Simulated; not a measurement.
The system is IrPt.

```
Pt Ir
1.0
     1.39242    0.80392    4.49970
    -1.39242    0.80392    4.49970
     0.00000   -1.60783    4.49970
Pt Ir
1 1
Direct
  0.50000 0.50000 0.50000
  0.00000 0.00000 0.00000
```

The cell comes from a database or a generator and needn't be the stable form of this composition.

Base run:

```yaml
Program: an electronic-structure code
Functional: PBEsol
Potentials_or_basis: built-in PAW
Cutoff: 420 eV
Density_cutoff: 1680 eV
k_mesh: 11 × 11 × 11
Occupations: fermi-dirac, width 0.05 eV
Spin: no spin polarisation
```

Its results: band gap on the k mesh none (metal or under the smearing width); pressure -11.7 GPa.

Q: The run is repeated on the same cell with these changes: k mesh from 11 × 11 × 11 to 6 × 6 × 6. What comes out?

A: Band gap on the k mesh none (metal or under the smearing width); pressure -12.2 GPa.

Caveats: some runs use coarse meshes; the PAW data sets come from PBE, with cores solved anew for the run's functional, which leaves a small shift of forces and pressure.

Not every run made on this cell is shown here.

Time and hardware: of two timed runs behind this (PBEsol band structure; inputs of 2 atoms), the shorter needed 4 s of wall time and the longer 8.8 s, on 2 threads of Intel Xeon at 2.5 GHz (Skylake/Cascade Lake). The hosts were shared, so the times are rough. The program was a development build.
